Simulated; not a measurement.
Crystal: Ni3Pt.

```
Pt Ni
1.0
     3.62457    0.00000    0.00000
     0.00000    3.62457    0.00000
     0.00000    0.00000    3.62457
Pt Ni
1 3
Cartesian
  0.0000 0.0000 0.0000
  1.8123 1.8123 0.0000
  0.0000 1.8123 1.8123
  1.8123 0.0000 1.8123
```

The cell comes from a database or a generator and needn't be the stable form of this composition.

Alike in all runs: program unnamed; functional PBEsol; potentials or basis built-in PAW; cutoff 420 eV (not typed: the program's choice for these potentials); k mesh 6 × 6 × 6; occupations fermi-dirac, width 0.05 eV.

The same cell was started in several ways:

```tsv
start	free energy over the lowest (meV/atom)	net moment (μB)	site or absolute moments (μB)	gap
collinear spin, ferromagnetic start of up to 1.5 μB; fixed moment 4.5	214.1	4.50	Pt +0.70; Ni +1.23	-
collinear spin, ferromagnetic start of up to 0.5 μB; fixed moment 1.5	7.8	1.50	Pt +0.21; Ni +0.46	-
collinear spin, program default start; fixed moment 0	21.8	0.00	-	-
collinear spin, ferromagnetic start of up to 2 μB; fixed moment 6	700.5	6.00	Pt +1.05; Ni +1.52	-
collinear spin, ferromagnetic start of up to 0.73 μB; fixed moment 2.2	0.0	2.20	Pt +0.31; Ni +0.66	-
collinear spin, ferromagnetic start of up to 0.27 μB; fixed moment 0.8	17.2	0.80	Pt +0.11; Ni +0.25	-
collinear spin, ferromagnetic start of up to 1 μB; fixed moment 3	4.8	3.00	Pt +0.42; Ni +0.89	-
collinear spin, ferromagnetic start of up to 1.27 μB; fixed moment 3.8	72.2	3.80	Pt +0.54; Ni +1.08	-
```

All polarised runs hold their moment fixed, so the table maps the energy against it. A still lower state may exist.

Caveats: the total moment is fixed, so each spin has its own Fermi level.

Cost: 8 timed runs behind this (PBEsol single point; inputs of 4 atoms) took 5.6 to 9.7 s of wall time each (median 7.9 s), on 2 threads of Intel Xeon at 2.5 GHz (Skylake/Cascade Lake). Launch command: `dft run input.yaml --threads 2 --pin off --max-ram 5632MiB --backend cpu --events-out ev --progress --plain --runs-dir out`. The hosts were shared, and the program was a development build.
